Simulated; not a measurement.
# KH4O2F: a single-point run

Aim: the field gradients at the nuclei of KH4O2F, from a sound single-point run.

Computed with an electronic-structure code (DFT, PBE, plane-wave PAW, default files, scalar-relativistic, unless a step's input says otherwise).

**1. The starting structure**

The structure is orthorhombic, space group Pmc2_1 (No. 26). Conventional cell: a = 4.127 Å, b = 5.194 Å, c = 8.856 Å, α = 90.00°, β = 90.00°, γ = 90.00°. Around K (site symmetry m) lie 5 O at 2.74 to 3.61 Å and 2 F at 2.76 Å. H (site symmetry 1) has 1 O at 0.99 Å as nearest neighbours. Around H (site symmetry m) lie 1 O at 0.99 Å. O (site symmetry m) is surrounded by 2 H at 0.99 Å. F (site symmetry m) has 4 H at 1.73 to 1.78 Å as nearest neighbours.

Coordinates:

```cif
data_structure
_symmetry_space_group_name_H-M 'Pmc2_1'
_symmetry_Int_Tables_number 26
_cell_length_a 4.1265
_cell_length_b 5.1936
_cell_length_c 8.8560
_cell_angle_alpha 90.000
_cell_angle_beta 90.000
_cell_angle_gamma 90.000
_cell_volume 189.80
loop_
_atom_site_label
_atom_site_type_symbol
_atom_site_symmetry_multiplicity
_atom_site_Wyckoff_symbol
_atom_site_fract_x
_atom_site_fract_y
_atom_site_fract_z
_atom_site_occupancy
K1 K 2 b 0.50000 0.60828 0.49996 1
H1 H 4 c 0.31013 0.90082 0.18007 1
H2 H 2 a 0.00000 0.22593 0.29185 1
H3 H 2 a 0.00000 0.13926 0.46273 1
O1 O 2 b 0.50000 0.79714 0.21148 1
O2 O 2 a 0.00000 0.29210 0.39630 1
F1 F 2 a 0.00000 0.09242 0.11095 1
```

**2. The calculation**

Contents of input.yaml:

```yaml
crystal:
  lattice:
    - [4.126518, 0.0, 0.0]
    - [0.0, 5.193575, 0.0]
    - [0.0, 0.0, 8.855968]
  atoms:
    - { symbol: K, position: [0.5, 0.608278, 0.499957] }
    - { symbol: K, position: [0.5, 0.391722, 0.999957] }
    - { symbol: H, position: [0.310135, 0.900815, 0.180067] }
    - { symbol: H, position: [0.689865, 0.900815, 0.180067] }
    - { symbol: H, position: [0.0, 0.225926, 0.291846] }
    - { symbol: H, position: [0.0, 0.139256, 0.462733] }
    - { symbol: H, position: [0.310135, 0.099185, 0.680067] }
    - { symbol: H, position: [0.689865, 0.099185, 0.680067] }
    - { symbol: H, position: [0.0, 0.774074, 0.791846] }
    - { symbol: H, position: [0.0, 0.860744, 0.962733] }
    - { symbol: O, position: [0.5, 0.797143, 0.211476] }
    - { symbol: O, position: [0.0, 0.292097, 0.396304] }
    - { symbol: O, position: [0.5, 0.202857, 0.711476] }
    - { symbol: O, position: [0.0, 0.707903, 0.896304] }
    - { symbol: F, position: [0.0, 0.092416, 0.11095] }
    - { symbol: F, position: [0.0, 0.907584, 0.61095] }
kpoints:
  mp_grid: { grid: [6, 5, 3] }
scf:
  occupations: { method: fermi_dirac, width: 0.02 }
  mixing: { algorithm: anderson, beta: 0.001, ndim: 1 }
  max_iter: 75
hamiltonian:
  xc: pbe
  pseudopotentials: { kind: paw }
output:
  forces: true
  stress: true
  populations: true
  efg:
    quadrupole_moments_barn: { K: 0.0603, H: 0.00285783, O: -0.02558 }
    contact_densities: true
```

Command:

```sh
$ dft run input.yaml --threads 1 --pin off --max-ram 2560MiB --backend cpu --events-out ev --progress --plain --runs-dir out
```

**Question.** How will this run end, and is anything wrong with its input?

The program finished normally. That alone doesn't make the input a sound one.

Look at the input: scf.mixing.algorithm is anderson; scf.mixing.beta is 0.001; scf.mixing.ndim is 1. The risk: mixing too weak. The residual crept for many cycles and then fell at once, which so weak a step can't do by itself: the program changed its mixing. Several mixing settings were changed at once, so this run can't tell how much each is to blame.

The test: delete scf.mixing.algorithm, scf.mixing.beta and scf.mixing.ndim (the default then holds).

Of two timed runs behind this (inputs of 16 atoms), the shorter took 9.4 s of wall time and the longer 29 s, on one thread of AMD EPYC 9R45 (Zen 5). The hosts were shared with other jobs. The program was a development build.
